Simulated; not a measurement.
Crystal: NbRh.

```
Rh Nb
1.0
     2.84200    0.00000    0.00000
     0.00000    2.84200    0.00000
     0.00000    0.00000    3.80900
Rh Nb
1 1
Cartesian
  1.4210 1.4210 1.9045
  0.0000 0.0000 0.0000
```

Base run:

| Property | Result |
| --- | --- |
| Program | unnamed code |
| Functional | LDA |
| Potentials or basis | built-in PAW |
| Cutoff | 420 eV (not typed: the program's choice for these potentials) |
| k mesh | 9 × 9 × 7 |
| Occupations | fermi-dirac, width 0.05 eV |
| Spin | no spin polarisation |

Its results: band gap on the k mesh none (metal or under the smearing width); pressure -6.0 GPa.

**Question.** After a change of settings the same cell gave: band gap on the k mesh none (metal or under the smearing width); pressure 11.0 GPa. Which change was it?
A. functional from LDA to RPBE
B. functional from LDA to revPBE
C. functional from LDA to PBE; occupations from fermi-dirac, width 0.05 eV to gaussian, width 0.011 eV
D. functional from LDA to PBE

**Answer.** A.

RPBE binds less tightly than LDA, so the same cell stands under more pressure.

Caveats: the PAW data sets come from PBE, with cores solved anew for the run's functional, which leaves a small shift of forces and pressure.

Wall times with 2 atoms in the input: PBE single point, 0.94 s; PBE band structure, 1.9 s; RPBE band structure, 2.3 s; revPBE band structure, 2.4 s; LDA band structure, 2.5 s. They ran on 2 threads of Arm Neoverse V1 or Arm Neoverse V2. This isn't a like-for-like benchmark. The hosts were shared, and the program was a development build.
